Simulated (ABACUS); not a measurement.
Runs of ABACUS 3.10.1 on HgF2. The structure is cubic, space group Fm-3m (No. 225). The conventional cell has a = 5.540 Å, b = 5.540 Å, c = 5.540 Å, α = 90.00°, β = 90.00°, γ = 90.00°. Hg (site symmetry m-3m) has 8 F at 2.40 Å as nearest neighbours. F (site symmetry -43m) has 4 Hg at 2.40 Å as nearest neighbours. 

```tsv
task	level	potentials or basis	cell	k mesh	cutoff (eV)	threshold of the eigensolver	path	points for each segment of the path	symmetry key	mesh quality	gap on the mesh (eV)	pressure (GPa)	V0 of scaled cells (Å³/atom)	B0 (GPa)
single point	PBEsol	PseudoDojo NC SR 0.4.1 PBEsol standard, plane waves	atoms moved at random, drawn with an rms of 0.05 Å	8 × 8 × 8	1143	-	-	-	1	not flagged	0.77	0.0	-	-
single point	r2SCAN	SG15 ONCV 1.2 PBE, plane waves	as given	5 × 5 × 5	1320	-	-	-	1	not flagged	(a)	-0.3	-	-
equation of state	PBEsol	PseudoDojo NC SR 0.4.1 PBEsol standard, plane waves	as given	8 × 8 × 8	1143	-	-	-	1	not flagged	-	-	14.11	102
single point	LDA	PseudoDojo NC SR 0.4.1 LDA standard, plane waves	as given	6 × 6 × 6	1143	-	-	-	1	not flagged	(b)	-5.3	-	-
equation of state	LDA	PseudoDojo NC SR 0.4.1 LDA standard, plane waves	as given	6 × 6 × 6	1143	-	-	-	1	not flagged	-	-	13.48	121
single point	PBEsol	PseudoDojo NC SR 0.4.1 PBEsol standard, plane waves	as given	8 × 8 × 8	1143	-	-	-	1	not flagged	0.80	-0.4	-	-
```

Alike in all rows: no spin polarisation; smearing fermi-dirac 0.05 eV.

Fill in the values left out.

(a) 1.33; (b) 0.68.

Caveats: spin-orbit coupling is left out, which moves the levels of the heavy elements (some runs); the potentials were made for another functional, which shifts forces and pressure (some runs).

A k mesh can miss the band edges, and the runs leave out spin-orbit coupling on Hg.

Runs at the PBE level aren't shown here.

Wall times with 3 atoms in the input: LDA band structure, 6.5 s; LDA equation of state, 19 s; r2SCAN band structure, 32 s; PBEsol single point (2 runs), 7.8 to 71 s each; PBEsol equation of state, 54 s. They ran on 4 MPI ranks of Intel Xeon 6975P-C (Granite Rapids) or Intel Xeon Platinum 8259CL (Skylake/Cascade Lake). Launch command: `OMP_NUM_THREADS=1 mpirun -np 4 abacus > log`. This isn't a like-for-like benchmark. The hosts were shared with other jobs.
